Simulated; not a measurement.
Write the native input for the program that does the following.

```yaml
Task: single point
Functional: PBE
Potentials_or_basis: built-in PAW
Cutoff: "420 eV (not typed: the program's choice for these potentials)"
k_mesh: 8 × 8 × 8
Occupations: fermi-dirac, width 0.05 eV
Spin: no spin polarisation
```

Crystal: ZrOs.

```xyz
2
Lattice="3.2630 0.0000 0.0000 0.0000 3.2630 0.0000 0.0000 0.0000 3.2630" Properties=species:S:1:pos:R:3 pbc="T T T"
Os    0.0000    0.0000    0.0000
Zr    1.6315    1.6315    1.6315
```

These files were run (other wordings do the same):

input.yaml

```yaml
crystal:
  lattice:
    - [3.263, 0.0, 0.0]
    - [0.0, 3.263, 0.0]
    - [0.0, 0.0, 3.263]
  atoms:
    - { symbol: Os, position: [0.0, 0.0, 0.0] }
    - { symbol: Zr, position: [0.5, 0.5, 0.5] }
hamiltonian:
  xc: pbe
  pseudopotentials: { kind: paw }
kpoints:
  mp_grid: { grid: [8, 8, 8] }
scf:
  occupations: { method: fermi_dirac, width: 0.05 }
output:
  forces: true
  stress: true
  eigenvalues: true
  write_density: true
  write_potential: true
  elf: true
  volumetric_format: npy
```

Potentials or basis: built-in PAW.

Command:

```sh
$ dft run input.yaml --threads 2 --pin off --max-ram 5120MiB --backend cpu --events-out ev --progress --plain --runs-dir out
```

It gave:

```
Pressure               : 3.6 GPa
Band gap on the k mesh : none (metal or under the smearing width)
```

It took 0.97 s on 2 threads of Arm Neoverse V1 (shared host), peak memory 0.31 GiB.
